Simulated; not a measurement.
**CaS (Oldhamite): the effect of functional**

Crystal: CaS (Oldhamite).

```
CELL_PARAMETERS angstrom
0.00000 2.80458 2.80458
2.80458 0.00000 2.80458
2.80458 2.80458 0.00000
ATOMIC_POSITIONS crystal
Ca 0.00000 0.00000 0.00000
S 0.50000 0.50000 0.50000
```

The cell isn't the ideal one: volume scaled by 0.96.

Alike in all runs:

| Item | Value |
| --- | --- |
| Program | unnamed code |
| Task | single point |
| Potentials or basis | all-electron LAPW, scalar-relativistic |
| Basis error allowed | 0.001 eV/atom |
| k mesh | 8 × 8 × 8 |
| Occupations | fermi-dirac, width 0.05 eV |
| Spin | no spin polarisation |

| functional | cutoff | gap on the mesh (eV) | pressure (GPa) |
| --- | --- | --- | --- |
| LDA | 171 eV (chosen from the basis error) | 2.04 | -1.6 |
| PBEsol | 171 eV (chosen from the basis error) | ? | ? |
| r2SCAN | 172 eV (chosen from the basis error) | 2.69 | 3.1 |

What does the run with functional PBEsol give?

gap on the mesh 2.13 eV; pressure 0.8 GPa.

A k mesh can miss the band edges.

Wall-clock times with 2 atoms in the input: LDA single point, 3.5 s; PBEsol single point, 4.7 s; r2SCAN single point, 6.1 s. They ran on one thread of AMD EPYC 7R43 (Zen 3). This isn't a like-for-like benchmark. The hosts were shared, so the times are rough. The program was a development build.
